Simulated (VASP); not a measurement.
Runs of VASP 6.6.1 on TlF. The structure is orthorhombic, space group Fmmm (No. 69). The conventional cell has a = 5.180 Å, b = 5.495 Å, c = 6.080 Å, α = 90.00°, β = 90.00°, γ = 90.00°. Tl (site symmetry mmm) has 4 F at 2.59 to 2.75 Å as nearest neighbours. Around F (site symmetry mmm) lie 4 Tl at 2.59 to 2.75 Å. 

| task | spin | cell | k mesh | cutoff (eV) | smearing | gap on the mesh (eV) | pressure (GPa) |
| --- | --- | --- | --- | --- | --- | --- | --- |
| single point | off | Fmmm, 21.63 Å³/atom | 6 × 6 × 6 | 520 | gaussian 0.1 eV | (a) | 3.7 |
| relaxation of cell and atoms | off | relaxed | 8 × 8 × 8 | 600 | gaussian 0.02 eV | (b) | 0.0 |
| single point | off | Fmmm, 23.0 Å³/atom | 8 × 8 × 8 | 520 | gaussian 0.02 eV | 2.25 | -0.2 |
| single point | non-collinear, zero start, SOC | Fmmm, 23.0 Å³/atom | 8 × 8 × 8 | 520 | gaussian 0.02 eV | - | -0.3 |

Alike in all rows: level PBE; potentials or basis VASP PAW PBE potentials, release 64 (Tl_d, F).

Task: Estimate the missing entries.

Result: (a) 1.93; (b) 2.23.

Caveats: spin-orbit coupling is left out, which as a rule narrows the gap of such compounds by several tenths of an eV (some runs).

A k mesh can miss the band edges, and rows without SOC leave out spin-orbit coupling on Tl.

Wall times with 2 atoms in the input: PBE single point (2 runs), 23 to 50 s each; PBE single point with spin-orbit coupling, 3.9 min; PBE cell relaxation, 4.5 min. They ran on one MPI rank of Intel Xeon Platinum 8488C (Sapphire Rapids). Launch command of the longest: `mpirun -np 1 vasp_std > vasp.out`. Each time covers all that its run computed. The hosts were shared, so the times are rough.
